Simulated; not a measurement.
A plane-wave DFT run (scalar-relativistic PAW potentials unless the input names others): input and command.

```yaml
crystal:
  lattice:
    - [4.3843195978, 0.0, 0.0]
    - [0.0, 7.1540873524, 0.0]
    - [0.0, 0.0, 23.85950835]
  atoms:
    - { symbol: Cd, position: [0.0, 0.999967121, 0.3143400899] }
    - { symbol: Se, position: [0.0, 0.624172879, 0.3143400899] }
    - { symbol: Cd, position: [0.5, 0.499967121, 0.3673857785] }
    - { symbol: Se, position: [0.5, 0.124172879, 0.3673857785] }
    - { symbol: Cd, position: [0.5, 0.999967121, 0.4734771557] }
    - { symbol: Se, position: [0.5, 0.624172879, 0.4734771557] }
    - { symbol: Cd, position: [0.0, 0.499967121, 0.5265228443] }
    - { symbol: Se, position: [0.0, 0.124172879, 0.5265228443] }
    - { symbol: Cd, position: [0.0, 0.999967121, 0.6326142215] }
    - { symbol: Se, position: [0.0, 0.624172879, 0.6326142215] }
    - { symbol: Cd, position: [0.5, 0.499967121, 0.6856599101] }
    - { symbol: Se, position: [0.5, 0.124172879, 0.6856599101] }
basis:
  ecutwfc: 420
kpoints:
  mp_grid: { grid: [8, 5, 1] }
hamiltonian:
  xc: pbe
scf:
  occupations: { method: gaussian, width: 0.05 }
  mixing: { algorithm: anderson, beta: 0.005, ndim: 1 }
  max_iter: 75
output:
  forces: true
  eigenvalues: true
  stress: true
efield:
  axis: 3
  dipole_correction: true
  ramp_width: 0.04
```

```bash
dft run input.yaml --threads 4 --pin off --max-ram 8192MiB --backend cpu --events-out ev --progress --plain --runs-dir out
```

Abridged log:
```
Basis set: ecut = 420 eV, 14559 PW (Γ), exchange–correlation on 60×96×320 points (8 copies of the dense FFT grid, shifted against one another)
Bands: 130, of which v1, the nominal top of the filled ones, is band 108 counted from 1 (107 counted from 0)
Symmetry: 2 space group operations
k-points: 15 of 40 (time reversal used)
SCF iter   1: F=—  HF=-82346.894744 eV  |F-HF|=—  |Δ(HF+E_count)|=         —  Δρ=9.65e-4  dr2=1.75e-2  ethr=1.77e-3  p= 0.000 e·Å  D=-4.86e-14 V/Å  ΔV_dip=0.00 eV  dr2_dipole=8.20e-9  V_vac-E_F(+/−)=4.71/4.71 eV  ⟨swp⟩=6.9  Hψ=7722  notcnv=0  defer=143
efield: sawtooth ramp at fractional position 0.9800 (placed from the atoms, in the widest stretch of the axis that holds none; the zero of the levels goes with the place), width 0.0400; the density the first Hamiltonian is built on has a dipole p =  0.000 e·Å; the dipole correction subtracts the counter field D = -4.86e-14 V/Å, which shifts the + side's vacuum level by +0.00 eV against the − side's; the planar-averaged density in the ramp window peaks in size at 2.7e-6 e/Å³
SCF iter   2: F=—  HF=-82346.895573 eV  |F-HF|=—  |Δ(HF+E_count)|=   8.29e-4  Δρ=9.84e-4  dr2=1.80e-2  ethr=8.09e-6  p= 0.000 e·Å  D=-1.27e-7 V/Å  ΔV_dip=0.00 eV  dr2_dipole=2.85e-13  V_vac-E_F(+/−)=4.71/4.71 eV  ⟨swp⟩=2.1  Hψ=2728  notcnv=0  defer=173
SCF iter   3: F=—  HF=-82346.895521 eV  |F-HF|=—  |Δ(HF+E_count)|=   5.25e-5  Δρ=9.77e-4  dr2=1.77e-2  ethr=8.09e-6  p= 0.000 e·Å  D=-1.26e-7 V/Å  ΔV_dip=0.00 eV  dr2_dipole=2.93e-12  V_vac-E_F(+/−)=4.71/4.71 eV  ⟨swp⟩=1.0  Hψ=1721  notcnv=0  defer=173
SCF iter   4: F=—  HF=-82346.895453 eV  |F-HF|=—  |Δ(HF+E_count)|=   6.79e-5  Δρ=9.71e-4  dr2=1.74e-2  ethr=8.09e-6  p= 0.000 e·Å  D=-1.24e-7 V/Å  ΔV_dip=0.00 eV  dr2_dipole=3.76e-12  V_vac-E_F(+/−)=4.71/4.71 eV  ⟨swp⟩=1.0  Hψ=1721  notcnv=0  defer=173
SCF iter   5: F=—  HF=-82346.895383 eV  |F-HF|=—  |Δ(HF+E_count)|=   7.04e-5  Δρ=9.64e-4  dr2=1.72e-2  ethr=8.08e-6  p= 0.000 e·Å  D=-1.21e-7 V/Å  ΔV_dip=0.00 eV  dr2_dipole=3.57e-12  V_vac-E_F(+/−)=4.71/4.71 eV  ⟨swp⟩=1.0  Hψ=1721  notcnv=0  defer=173
SCF iter   6: F=—  HF=-82346.895313 eV  |F-HF|=—  |Δ(HF+E_count)|=   7.00e-5  Δρ=9.57e-4  dr2=1.69e-2  ethr=7.94e-6  p= 0.000 e·Å  D=-1.18e-7 V/Å  ΔV_dip=0.00 eV  dr2_dipole=3.84e-12  V_vac-E_F(+/−)=4.71/4.71 eV  ⟨swp⟩=1.0  Hψ=1721  notcnv=0  defer=173
SCF iter   7: F=—  HF=-82346.895255 eV  |F-HF|=—  |Δ(HF+E_count)|=   5.73e-5  Δρ=9.51e-4  dr2=1.66e-2  ethr=7.81e-6  p= 0.000 e·Å  D=-1.16e-7 V/Å  ΔV_dip=0.00 eV  dr2_dipole=3.93e-12  V_vac-E_F(+/−)=4.72/4.72 eV  ⟨swp⟩=1.0  Hψ=1721  notcnv=0  defer=173
SCF iter   8: F=—  HF=-82346.895188 eV  |F-HF|=—  |Δ(HF+E_count)|=   6.68e-5  Δρ=9.44e-4  dr2=1.63e-2  ethr=7.68e-6  p= 0.000 e·Å  D=-1.13e-7 V/Å  ΔV_dip=0.00 eV  dr2_dipole=3.93e-12  V_vac-E_F(+/−)=4.72/4.72 eV  ⟨swp⟩=1.0  Hψ=1721  notcnv=0  defer=173
   ...
SCF iter  31: F=—  HF=-82346.894050 eV  |F-HF|=—  |Δ(HF+E_count)|=   3.63e-5  Δρ=8.06e-4  dr2=1.12e-2  ethr=5.27e-6  p= 0.000 e·Å  D=-5.99e-8 V/Å  ΔV_dip=0.00 eV  dr2_dipole=1.42e-12  V_vac-E_F(+/−)=4.72/4.72 eV  ⟨swp⟩=1.0  Hψ=1721  notcnv=0  defer=173
SCF iter  32: F=—  HF=-82346.894100 eV  |F-HF|=—  |Δ(HF+E_count)|=   5.00e-5  Δρ=8.01e-4  dr2=1.10e-2  ethr=4.63e-7  p= 0.000 e·Å  D=-5.82e-8 V/Å  ΔV_dip=0.00 eV  dr2_dipole=5.42e-13  V_vac-E_F(+/−)=4.73/4.73 eV  ⟨swp⟩=11.7  Hψ=7072  notcnv=0
Mixer restart at iter 32: flushing history
iteration 32: the SCF's residuals had fallen too slowly under its mixing. It goes on by minimising its free energy, and can end on another state than longer mixing would; under `scf.algorithm: density_mixing` no SCF does so, but by `scf.convergence.dm_fallback`
SCF iter  33: F=—  HF=-82346.894259 eV  |F-HF|=—  |Δ(HF+E_count)|=   1.59e-4  Δρ=3.94e-4  dr2=2.40e-3  ethr=4.63e-7  p=0.000 e·Å  D=7.02e-7 V/Å  ΔV_dip= 0.00 eV  dr2_dipole=6.52e-11  V_vac-E_F(+/−)=4.77/4.77 eV  ⟨swp⟩=9.2  Hψ=13360  notcnv=0
SCF iter  34: F=—  HF=-82346.893654 eV  |F-HF|=—  |Δ(HF+E_count)|=   6.06e-4  Δρ=1.07e-4  dr2=7.40e-4  ethr=4.63e-7  p=0.000 e·Å  D=4.33e-6 V/Å  ΔV_dip= 0.00 eV  dr2_dipole=2.42e-9  V_vac-E_F(+/−)=4.77/4.77 eV  ⟨swp⟩=5.6  Hψ=7294  notcnv=0
SCF iter  35: F=—  HF=-82346.893513 eV  |F-HF|=—  |Δ(HF+E_count)|=   1.41e-4  Δρ=3.23e-5  dr2=1.85e-5  ethr=3.42e-7  p=0.000 e·Å  D=9.46e-6 V/Å  ΔV_dip= 0.00 eV  dr2_dipole=1.15e-8  V_vac-E_F(+/−)=4.76/4.76 eV  ⟨swp⟩=5.2  Hψ=6267  notcnv=0
SCF iter  36: F=—  HF=-82346.893507 eV  |F-HF|=—  |Δ(HF+E_count)|=   5.44e-6  Δρ=4.88e-6  dr2=6.69e-7  ethr=8.57e-9  p= 0.000 e·Å  D=-4.69e-5 V/Å  ΔV_dip=0.00 eV  dr2_dipole=2.86e-7  V_vac-E_F(+/−)=4.76/4.76 eV  ⟨swp⟩=3.0  Hψ=5160  notcnv=0
SCF iter  37: F=-82346.893507 eV  HF=-82346.893507 eV  |F-HF|=1.99e-8  |Δ(HF+E_count)|=   1.56e-7  Δρ=1.21e-6  dr2=1.73e-8  ethr=4.63e-11  p=0.000 e·Å  D=1.88e-6 V/Å  ΔV_dip= 0.00 eV  dr2_dipole=1.07e-9  V_vac-E_F(+/−)=4.76/4.76 eV  ⟨swp⟩=3.9  Hψ=7327  notcnv=0
SCF iter  38: F=-82346.893507 eV  HF=-82346.893507 eV  |F-HF|=1.97e-8  |Δ(HF+E_count)|=  1.46e-11  Δρ=1.21e-6  dr2=1.73e-8  ethr=8.01e-12  p=0.000 e·Å  D=1.88e-6 V/Å  ΔV_dip= 0.00 eV  dr2_dipole=1.07e-9  V_vac-E_F(+/−)=4.76/4.76 eV  ⟨swp⟩=3.0  Hψ=7048  notcnv=0
SCF 1 converged in 38 iterations: F = -82346.893507 eV  dr2 = 1.73e-8
SCF converged after 38 iterations
Free energy (F): -82346.893507 eV
Harris-Foulkes:  -82346.893507 eV  (|F-HF|=1.97e-8)
Internal energy: -82346.893507 eV  (E = F + TS)
E sigma→0 (E₀):  -82346.893507 eV
Fermi energy:    0.898757 eV
Dipole field:    D = -0.000021 V/Å  (p = -0.000086 e·Å, saw-weighted, corrected)
Work function:   Φ+ = 4.7587 eV   Φ− = 4.7582 eV
Levels:          The Fermi level and band energies are counted from a zero that moves with the ramp; work functions are not
--- Forces (eV/Å), atoms counted from 1 ---
  atom   1  Cd     0.00000000    -0.79430081     0.84274837
  atom   2  Se     0.00000000     0.20821935    -0.28949835
  atom   3  Cd     0.00000000     0.44181808    -0.25828604
  atom   4  Se     0.00000000     0.23277305    -0.60458367
  atom   5  Cd     0.00000000    -0.08685886     0.22968976
  atom   6  Se     0.00000000    -0.00164471     0.29010301
  atom   7  Cd     0.00000000    -0.08685707    -0.22972680
  atom   8  Se     0.00000000    -0.00164357    -0.29007204
  atom   9  Cd     0.00000000     0.44181946     0.25825827
  atom  10  Se     0.00000000     0.23276804     0.60460356
  atom  11  Cd     0.00000000    -0.79429580    -0.84275537
  atom  12  Se     0.00000000     0.20822165     0.28950999
--- Stress (GPa, compression-positive) ---
       -0.396622       0.000000       0.000000
        0.000000      -0.765936       0.000004
        0.000000       0.000004      -0.021426
  P = ⅓ Tr σ = -0.3947 GPa (-3.947 kbar)
```

One setting here is unusual or wrong in general: mixing far too weak (scf.mixing: not typed → {"algorithm": "anderson", "beta": 0.005, "ndim": 1}). For this cell it did little harm to the result: the run converged in 38 SCF iterations (reference: 9) with an energy at zero smearing within 0.01 meV/atom of the reference's, pressure -0.39 GPa (averaged over a cell that holds vacuum), largest force 1.158 eV/Å, gap on the mesh 0.55 eV. A reference run from the same start on usual settings converged with pressure -0.39 GPa (averaged over a cell that holds vacuum), largest force 1.158 eV/Å, gap on the mesh 0.55 eV.

It took 4.8 min on 4 threads of Arm Neoverse V1, on a shared host, peak memory 3.7 GiB.